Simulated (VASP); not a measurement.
# CaH2O2 (Portlandite) (P-3m1) in VASP: further runs

The runs below take CaH2O2 (Portlandite) through band structure, with HSE06, HSE03, PBE0.

Program: VASP 6.6.1. These are calculated values, not measurements. Logs are shortened: lines on timing, memory, paths and dates and some standing lists are left out, and cuts for length are marked.

## 1. Starting point

The structure is trigonal, space group P-3m1 (No. 164). Conventional cell: a = 3.589 Å, b = 3.589 Å, c = 4.911 Å, α = 90.00°, β = 90.00°, γ = 120.00°. Ca (site symmetry -3m) has 6 O at 2.37 Å as nearest neighbours. Around O (site symmetry 3m) lie 1 H at 0.95 Å. H (site symmetry 3m) has 1 O at 0.95 Å as nearest neighbours.

## 2. Band structure, HSE06

The input, POSCAR:

```
CaH2O2
1.0
    3.5890000000      0.0000000000      0.0000000000
   -1.7945000000      3.1081651742      0.0000000000
    0.0000000000      0.0000000000      4.9110000000
Ca O H
1 2 2
Direct
    0.0000000000      0.0000000000      0.0000000000
    0.6666666667      0.3333333333      0.2341000000
    0.3333333333      0.6666666667      0.7659000000
    0.6666666667      0.3333333333      0.4285000000
    0.3333333333      0.6666666667      0.5715000000
```

The input, INCAR.step1:

```
PREC = Accurate
ENCUT = 520
EDIFF = 1E-5
ISMEAR = 0
SIGMA = 0.02
LREAL = F
LASPH = T
NELM = 100
ALGO = Normal
ISIF = 2
LWAVE = T
LCHARG = F
GGA = PE
KPAR = 4
```

The input, INCAR.step2:

```
PREC = Accurate
ENCUT = 520
EDIFF = 1E-7
ISMEAR = 0
SIGMA = 0.02
LREAL = F
LASPH = T
NELM = 100
ALGO = Normal
ISIF = 2
LWAVE = F
LCHARG = F
GGA = PE
LHFCALC = T
HFSCREEN = 0.2
PRECFOCK = Fast
ISTART = 1
KPAR = 4
```

The input, KPOINTS:

```
regular mesh
0
Gamma
  6 6 4
```

The input, KPOINTS_OPT:

```
path GMKGALHA,LM,KH
10
line-mode
reciprocal
 0.0000000000  0.0000000000  0.0000000000  G
 0.5000000000  0.0000000000  0.0000000000  M

 0.5000000000  0.0000000000  0.0000000000  M
 0.3333333333  0.3333333333  0.0000000000  K

 0.3333333333  0.3333333333  0.0000000000  K
 0.0000000000  0.0000000000  0.0000000000  G

 0.0000000000  0.0000000000  0.0000000000  G
 0.0000000000  0.0000000000  0.5000000000  A

 0.0000000000  0.0000000000  0.5000000000  A
 0.5000000000  0.0000000000  0.5000000000  L

 0.5000000000  0.0000000000  0.5000000000  L
 0.3333333333  0.3333333333  0.5000000000  H

 0.3333333333  0.3333333333  0.5000000000  H
 0.0000000000  0.0000000000  0.5000000000  A

 0.5000000000  0.0000000000  0.5000000000  L
 0.5000000000  0.0000000000  0.0000000000  M

 0.3333333333  0.3333333333  0.0000000000  K
 0.3333333333  0.3333333333  0.5000000000  H
```

Potentials or basis: VASP PAW PBE potentials, release 64 (Ca_sv, O, H).

Run with:

```
> cat potpaw_PBE.64/Ca_sv/POTCAR potpaw_PBE.64/O/POTCAR potpaw_PBE.64/H/POTCAR > POTCAR
> cp INCAR.step1 INCAR
> mpirun -np 4 vasp_std > vasp.out
> cp INCAR.step2 INCAR
> mpirun -np 4 vasp_std > vasp.out
```

OUTCAR:

```text
PREC = Accurate
   ENCUT = 520
   EDIFF = 1E-7
   ISMEAR = 0
   LREAL = F
   LASPH = T
   NELM = 100
   ISIF = 2
   GGA = PE
   LHFCALC = T
   HFSCREEN = 0.2
   PRECFOCK = Fast
   ISTART = 1

 ion  position               nearest neighbor table
   1  0.000  0.000  0.000-   2 2.37   3 2.37   2 2.37   3 2.37   2 2.37   3 2.37
   2  0.667  0.333  0.234-   4 0.95   1 2.37   1 2.37   1 2.37
   3  0.333  0.667  0.766-   5 0.95   1 2.37   1 2.37   1 2.37
   4  0.667  0.333  0.428-   2 0.95
   5  0.333  0.667  0.572-   3 0.95

  LATTYP: Found a hexagonal cell.
 ALAT       =     3.5890000000
 C/A-ratio  =     1.3683477292

  Lattice vectors:

 A1 = (   3.5890000000,   0.0000000000,   0.0000000000)
 A2 = (  -1.7945000000,   3.1081651742,   0.0000000000)
 A3 = (   0.0000000000,   0.0000000000,   4.9110000000)

Analysis of symmetry for initial positions (statically):
=====================================================================
 Subroutine PRICEL returns:
 Original cell was already a primitive cell.

 Routine SETGRP: Setting up the symmetry group for a
 hexagonal supercell.

 Subroutine GETGRP returns: Found 12 space group operations
 (whereof 12 operations were pure point group operations)
 out of a pool of 24 trial point group operations.

The static configuration has the point symmetry D_3d.

Analysis of symmetry for dynamics (positions and initial velocities):
=====================================================================
 Subroutine PRICEL returns:
 Original cell was already a primitive cell.

 Routine SETGRP: Setting up the symmetry group for a
 hexagonal supercell.

 Subroutine GETGRP returns: Found 12 space group operations
 (whereof 12 operations were pure point group operations)
 out of a pool of 24 trial point group operations.

The dynamic configuration has the point symmetry D_3d.

 Subroutine INISYM returns: Found 12 space group operations
 (whereof 12 operations are pure point group operations),
 and found     1 'primitive' translations

----------------------------------------------------------------------------------------

                                     Primitive cell

  volume of cell :      54.7832

  direct lattice vectors                    reciprocal lattice vectors
     3.589000000  0.000000000  0.000000000     0.278629145  0.160866612  0.000000000
    -1.794500000  3.108165174  0.000000000     0.000000000  0.321733223  0.000000000
     0.000000000  0.000000000  4.911000000     0.000000000  0.000000000  0.203624516

  length of vectors
     3.589000000  3.589000000  4.911000000     0.321733223  0.321733223  0.203624516

  position of ions in fractional coordinates (direct lattice)
     0.000000000  0.000000000  0.000000000
     0.666666667  0.333333333  0.234100000
     0.333333333  0.666666667  0.765900000
     0.666666667  0.333333333  0.428500000
     0.333333333  0.666666667  0.571500000

  ion indices of the primitive-cell ions
   primitive index   ion index
                 1           1
                 2           2
                 3           3
                 4           4
                 5           5

----------------------------------------------------------------------------------------

 KPOINTS: regular mesh

Automatic generation of k-mesh.
 Grid dimensions read from file:
 generate k-points for:    6    6    4

 Generating k-lattice:

  Cartesian coordinates                     Fractional coordinates (reciprocal lattice)
     0.046438191  0.026811102  0.000000000     0.166666667  0.000000000  0.000000000
     0.000000000  0.053622204  0.000000000     0.000000000  0.166666667  0.000000000
     0.000000000  0.000000000  0.050906129     0.000000000  0.000000000  0.250000000

  Length of vectors
     0.053622204  0.053622204  0.050906129

  Shift w.r.t. Gamma in fractional coordinates (k-lattice)
     0.000000000  0.000000000  0.000000000

 Subroutine IBZKPT returns following result:
 ===========================================

 Found     24 irreducible k-points:

 Following reciprocal coordinates:
[... 47 lines left out ...]
  band No.  band energies     occupation
      1     -41.0607      2.00000
      2     -21.3520      2.00000
      3     -20.4967      2.00000
      4     -20.4967      2.00000
      5     -20.4575      2.00000
      6     -19.0493      2.00000
[... 8 lines left out ...]
     15       8.6729      0.00000
     16       8.6729      0.00000

 k-point     2 :       0.1667    0.0000    0.0000
  band No.  band energies     occupation
      1     -41.0506      2.00000
      2     -21.2598      2.00000
      3     -21.0621      2.00000
      4     -20.5187      2.00000
      5     -19.8807      2.00000
      6     -19.1907      2.00000
[... 8 lines left out ...]
     15       8.1236      0.00000
     16       8.9604      0.00000

 k-point     3 :       0.3333    0.0000    0.0000
  band No.  band energies     occupation
      1     -41.0303      2.00000
      2     -21.5426      2.00000
      3     -20.9239      2.00000
      4     -20.5622      2.00000
      5     -19.7405      2.00000
      6     -19.2525      2.00000
[... 8 lines left out ...]
     15       8.1760      0.00000
     16       9.6124      0.00000

 k-point     4 :       0.5000    0.0000    0.0000
  band No.  band energies     occupation
      1     -41.0201      2.00000
      2     -21.7036      2.00000
      3     -20.6708      2.00000
      4     -20.5838      2.00000
      5     -20.0019      2.00000
      6     -19.1131      2.00000
[... 8 lines left out ...]
     15       8.0864      0.00000
     16      10.0023      0.00000
[... 324 lines left out ...]
 k-point    22 :       0.1667    0.1667    0.5000
  band No.  band energies     occupation
      1     -41.0351      2.00000
      2     -21.2819      2.00000
      3     -21.2142      2.00000
      4     -20.5832      2.00000
      5     -19.5893      2.00000
      6     -19.3259      2.00000
[... 8 lines left out ...]
     15       8.2653      0.00000
     16       9.2558      0.00000

 k-point    23 :       0.3333    0.1667    0.5000
  band No.  band energies     occupation
      1     -41.0199      2.00000
      2     -21.5210      2.00000
      3     -20.9783      2.00000
      4     -20.6602      2.00000
      5     -19.7616      2.00000
      6     -19.1581      2.00000
[... 8 lines left out ...]
     15       8.7858      0.00000
     16       9.4061      0.00000

 k-point    24 :       0.3333    0.3333    0.5000
  band No.  band energies     occupation
      1     -41.0148      2.00000
      2     -21.3111      2.00000
      3     -21.3111      2.00000
      4     -20.6582      2.00000
      5     -19.4166      2.00000
      6     -19.4166      2.00000
[... 8 lines left out ...]
     15       8.9665      0.00000
     16       9.6688      0.00000

------------------------ aborting loop because EDIFF is reached ----------------------------------------

  FORCE on cell =-STRESS in cart. coord.  units (eV):
  Direction    XX          YY          ZZ          XY          YZ          ZX
  --------------------------------------------------------------------------------------
  -------------------------------------------------------------------------------------
  Total        0.1366596      0.1366596      0.8307710      0.0000000      0.0000000      0.0000000
  in kB        3.9967163      3.9967163     24.2965411      0.0000000      0.0000000      0.0000000
  external PRESSURE =      10.7633246 kB  Pullay stress =       0.0000000 kB

 VOLUME and BASIS-vectors are now :
 -----------------------------------------------------------------------------
  energy-cutoff  :      520.00
  volume of cell :       54.78
      direct lattice vectors                 reciprocal lattice vectors
     3.589000000  0.000000000  0.000000000     0.278629145  0.160866612  0.000000000
    -1.794500000  3.108165174  0.000000000     0.000000000  0.321733223  0.000000000
     0.000000000  0.000000000  4.911000000     0.000000000  0.000000000  0.203624516

 POSITION                                       TOTAL-FORCE (eV/Angst)
 -----------------------------------------------------------------------------------
      0.00000      0.00000      0.00000         0.000000     -0.000000      0.000000
      1.79450      1.03606      1.14967        -0.000000      0.000000     -0.417070
     -0.00000      2.07211      3.76133        -0.000000     -0.000000      0.417070
      1.79450      1.03606      2.10436         0.000000     -0.000000      0.392617
     -0.00000      2.07211      2.80664         0.000000     -0.000000     -0.392617
 -----------------------------------------------------------------------------------
    total drift:                               -0.000000     -0.000000      0.000000

  FREE ENERGIE OF THE ION-ELECTRON SYSTEM (eV)
  ---------------------------------------------------
  free  energy   TOTEN  =       -33.4833844834 eV

  energy  without entropy=      -33.4833844834  energy(sigma->0) =      -33.48338448
```

Run time: 12 min. Hardware: 4 MPI ranks of Intel Xeon 6975P-C (Granite Rapids), shared host; peak memory 0.36 GiB.

What came out:

```
Free energy             : -33.4834 eV
Pressure                : 1.1 GPa
Largest force           : 0.417 eV/Å
Band gap on the k mesh  : 5.99 eV, direct
Band gap along the path : 5.99 eV, direct
```

Forces on the atoms (eV/Å):
```
Ca   0.000  0.000  0.000
O    0.000  0.000 -0.417
O    0.000  0.000  0.417
H    0.000  0.000  0.393
H    0.000  0.000 -0.393
```

Levels at the corners of the path, in eV from the valence-band top:
```
point  band 9  band 10  band 11  band 12  band 13  band 14  band 15  band 16
    Γ   -1.16    -1.16     0.00     0.00     5.99     9.79    10.27    10.29
    M   -1.99    -0.89    -0.73    -0.63     8.04     9.39     9.70    11.62
    M   -1.99    -0.89    -0.73    -0.63     8.04     9.39     9.70    11.63
    K   -1.68    -1.25    -1.25    -0.22     8.91     9.26     9.26    11.52
    K   -1.68    -1.25    -1.25    -0.22     8.91     9.26     9.26    11.52
    Γ   -1.16    -1.16     0.00     0.00     5.99     9.80    10.27    10.29
    Γ   -1.16    -1.16     0.00     0.00     5.99     9.80    10.27    10.29
    A   -0.99    -0.99    -0.21    -0.21     7.56     9.29    10.10    10.12
    A   -0.99    -0.99    -0.21    -0.21     7.56     9.29    10.10    10.13
    L   -1.37    -1.02    -0.99    -0.35     8.93     9.82    10.33    11.15
    L   -1.37    -1.02    -0.99    -0.35     8.93     9.82    10.33    11.15
    H   -1.11    -1.11    -1.08    -0.87    10.16    10.16    10.58    11.21
    H   -1.11    -1.11    -1.08    -0.87    10.16    10.16    10.58    11.21
    A   -0.99    -0.99    -0.21    -0.21     7.56     9.29    10.10    10.11
    L   -1.37    -1.02    -0.99    -0.35     8.93     9.82    10.33    11.16
    M   -1.99    -0.89    -0.73    -0.63     8.04     9.39     9.70    11.62
    K   -1.68    -1.25    -1.25    -0.22     8.91     9.26     9.26    11.52
    H   -1.11    -1.11    -1.08    -0.87    10.16    10.16    10.58    11.21
```

Caveat: the PAW data sets were made with another functional, which shifts forces and pressure a little.

## 3. Band structure, HSE03

POSCAR is that of step 2.

INCAR.step1 is that of step 2.

INCAR.step2: that of step 2 with these lines changed.

```diff
@@ -14,3 +14,3 @@
 LHFCALC = T
-HFSCREEN = 0.2
+HFSCREEN = 0.3
 PRECFOCK = Fast
```

KPOINTS is that of step 2.

KPOINTS_OPT is that of step 2.

Potentials or basis: VASP PAW PBE potentials, release 64 (Ca_sv, O, H).

Run with:

```
> cat potpaw_PBE.64/Ca_sv/POTCAR potpaw_PBE.64/O/POTCAR potpaw_PBE.64/H/POTCAR > POTCAR
> cp INCAR.step1 INCAR
> mpirun -np 4 vasp_std > vasp.out
> cp INCAR.step2 INCAR
> mpirun -np 4 vasp_std > vasp.out
```

Run time: 14 min. Hardware: 4 MPI ranks of Intel Xeon 6975P-C (Granite Rapids), shared host; peak memory 0.36 GiB.

Results (log left out):

```yaml
Free_energy: -32.8270 eV
Pressure: 1.1 GPa
Largest_force: 0.427 eV/Å
Band_gap_on_the_k_mesh: 5.71 eV, direct
Band_gap_along_the_path: 5.71 eV, direct
```

Forces in eV/Å, atoms in the order of the input:
```
Ca   0.000  0.000  0.000
O    0.000  0.000 -0.427
O    0.000  0.000  0.427
H    0.000  0.000  0.405
H    0.000  0.000 -0.405
```

Stress tensor (GPa, compression positive):
```
0.43 0.00 0.00
0.00 0.43 0.00
0.00 0.00 2.51
```

Levels at the corners of the path, in eV from the valence-band top:
| point | band 10 | band 11 | band 12 | band 13 | band 14 | band 15 |
| --- | --- | --- | --- | --- | --- | --- |
| Γ | -1.15 | 0.00 | 0.00 | 5.71 | 9.47 | 9.96 |
| M | -0.87 | -0.72 | -0.62 | 7.74 | 9.07 | 9.40 |
| M | -0.87 | -0.72 | -0.62 | 7.74 | 9.07 | 9.40 |
| K | -1.24 | -1.24 | -0.22 | 8.60 | 8.95 | 8.95 |
| K | -1.24 | -1.24 | -0.22 | 8.60 | 8.95 | 8.95 |
| Γ | -1.15 | 0.00 | 0.00 | 5.71 | 9.47 | 9.96 |
| Γ | -1.15 | 0.00 | 0.00 | 5.71 | 9.47 | 9.96 |
| A | -0.98 | -0.21 | -0.21 | 7.27 | 8.98 | 9.77 |
| A | -0.98 | -0.21 | -0.21 | 7.27 | 8.98 | 9.77 |
| L | -1.00 | -0.97 | -0.34 | 8.62 | 9.50 | 10.03 |
| L | -1.00 | -0.97 | -0.34 | 8.62 | 9.50 | 10.03 |
| H | -1.09 | -1.06 | -0.85 | 9.83 | 9.83 | 10.25 |
| H | -1.09 | -1.06 | -0.85 | 9.83 | 9.83 | 10.25 |
| A | -0.98 | -0.21 | -0.21 | 7.27 | 8.98 | 9.77 |
| L | -1.00 | -0.97 | -0.34 | 8.62 | 9.50 | 10.03 |
| M | -0.87 | -0.72 | -0.62 | 7.74 | 9.07 | 9.40 |
| K | -1.24 | -1.24 | -0.22 | 8.60 | 8.95 | 8.95 |
| H | -1.09 | -1.06 | -0.85 | 9.83 | 9.83 | 10.25 |

Caveat: the PAW data sets were made with another functional, which shifts forces and pressure a little.

## 4. Band structure, PBE0

POSCAR is that of step 3.

INCAR.step1 is that of step 3.

INCAR.step2: that of step 3 with these lines changed.

```diff
@@ -14,5 +14,6 @@
 LHFCALC = T
-HFSCREEN = 0.3
+AEXX = 0.25
 PRECFOCK = Fast
 ISTART = 1
+HFRCUT = -1
 KPAR = 4
```

KPOINTS is that of step 3.

KPOINTS_OPT is that of step 3.

Run with:

```
> cat potpaw_PBE.64/Ca_sv/POTCAR potpaw_PBE.64/O/POTCAR potpaw_PBE.64/H/POTCAR > POTCAR
> cp INCAR.step1 INCAR
> mpirun -np 4 vasp_std > vasp.out
> cp INCAR.step2 INCAR
> mpirun -np 4 vasp_std > vasp.out
```

Run time: 13 min. Hardware: 4 MPI ranks of Intel Xeon 6975P-C (Granite Rapids), shared host; peak memory 0.26 GiB.

It converged, with:

```yaml
Free_energy: -34.8671 eV
Pressure: 1.0 GPa
Largest_force: 0.416 eV/Å
Band_gap_on_the_k_mesh: 6.70 eV, direct
Band_gap_along_the_path: 6.70 eV, direct
```

Forces in eV/Å, atoms in the order of the input:
```
Ca   0.000  0.000  0.000
O    0.000  0.000 -0.416
O    0.000  0.000  0.416
H    0.000  0.000  0.390
H    0.000  0.000 -0.390
```

Stress tensor (GPa, compression positive):
```
0.30 0.00 0.00
0.00 0.30 0.00
0.00 0.00 2.32
```

Levels at the corners of the path, in eV from the valence-band top:
| point | band 10 | band 11 | band 12 | band 13 | band 14 | band 15 |
| --- | --- | --- | --- | --- | --- | --- |
| Γ | -1.17 | 0.00 | 0.00 | 6.70 | 10.55 | 10.99 |
| M | -0.90 | -0.74 | -0.65 | 8.78 | 10.14 | 10.44 |
| M | -0.90 | -0.74 | -0.65 | 8.78 | 10.14 | 10.44 |
| K | -1.27 | -1.27 | -0.23 | 9.65 | 10.00 | 10.00 |
| K | -1.27 | -1.27 | -0.23 | 9.65 | 10.00 | 10.00 |
| Γ | -1.17 | 0.00 | 0.00 | 6.70 | 10.56 | 10.99 |
| Γ | -1.17 | 0.00 | 0.00 | 6.70 | 10.55 | 10.99 |
| A | -1.01 | -0.22 | -0.22 | 8.29 | 10.04 | 10.86 |
| A | -1.01 | -0.22 | -0.22 | 8.29 | 10.04 | 10.86 |
| L | -1.03 | -1.00 | -0.35 | 9.68 | 10.57 | 11.06 |
| L | -1.03 | -1.00 | -0.35 | 9.68 | 10.57 | 11.06 |
| H | -1.13 | -1.09 | -0.88 | 10.91 | 10.91 | 11.35 |
| H | -1.13 | -1.09 | -0.88 | 10.91 | 10.91 | 11.35 |
| A | -1.01 | -0.22 | -0.22 | 8.29 | 10.04 | 10.86 |
| L | -1.03 | -1.00 | -0.35 | 9.68 | 10.57 | 11.06 |
| M | -0.90 | -0.74 | -0.65 | 8.78 | 10.14 | 10.44 |
| K | -1.27 | -1.27 | -0.23 | 9.65 | 10.00 | 10.00 |
| H | -1.13 | -1.09 | -0.88 | 10.91 | 10.91 | 11.35 |

Caveat: the PAW data sets were made with another functional, which shifts forces and pressure a little.

## 5. The reference run

An earlier run on the cell as given: functional PBE; potentials or basis VASP PAW PBE potentials, release 64 (Ca_sv, O, H); cutoff 520 eV; k mesh 9 × 9 × 6; occupations fermi-dirac, width 0.05 eV; no spin polarisation.

- Pressure: 3.1 GPa
- Largest force: 0.948 eV/Å
- Band gap on the k mesh: 4.25 eV, direct

## 6. Overview

| task | level | k mesh | smearing | ladder | grid for exact exchange (PRECFOCK) | screening parameter | exchange at q = 0 | gap on the mesh (eV) | pressure (GPa) | largest force (eV/Å) |
| --- | --- | --- | --- | --- | --- | --- | --- | --- | --- | --- |
| band structure | HSE06 | 6 × 6 × 4 | gaussian 0.02 eV | free | Fast | 0.2 1/A | - | 5.99 | 1.1 | 0.42 |
| band structure | HSE03 | 6 × 6 × 4 | gaussian 0.02 eV | free | Fast | - | - | 5.71 | 1.1 | 0.43 |
| band structure | PBE0 | 6 × 6 × 4 | gaussian 0.02 eV | free | Fast | - | truncated | 6.70 | 1.0 | 0.42 |
| single point | PBE | 9 × 9 × 6 | fermi-dirac 0.05 eV | - | - | - | - | 4.25 | 3.1 | 0.95 |

Alike in all rows: potentials or basis VASP PAW PBE potentials, release 64 (Ca_sv, O, H); no spin polarisation; cell as given; cutoff (eV) 520.

On the cell as given the gap runs from 4.25 eV (PBE) to 6.70 eV (PBE0); the meshes differ, which moves gaps too. The pressure there spans 1.0 GPa (PBE0) to 3.1 GPa (PBE); a positive pressure means that this level wants a larger cell, a negative one a smaller.

Caveats: the PAW data sets were made with another functional, which shifts forces and pressure a little (some runs); an odd mesh through Γ misses points on the zone boundary, where band edges often lie (some runs).

Total energies depend on the potentials used, so only differences within one code and one set of settings carry meaning.
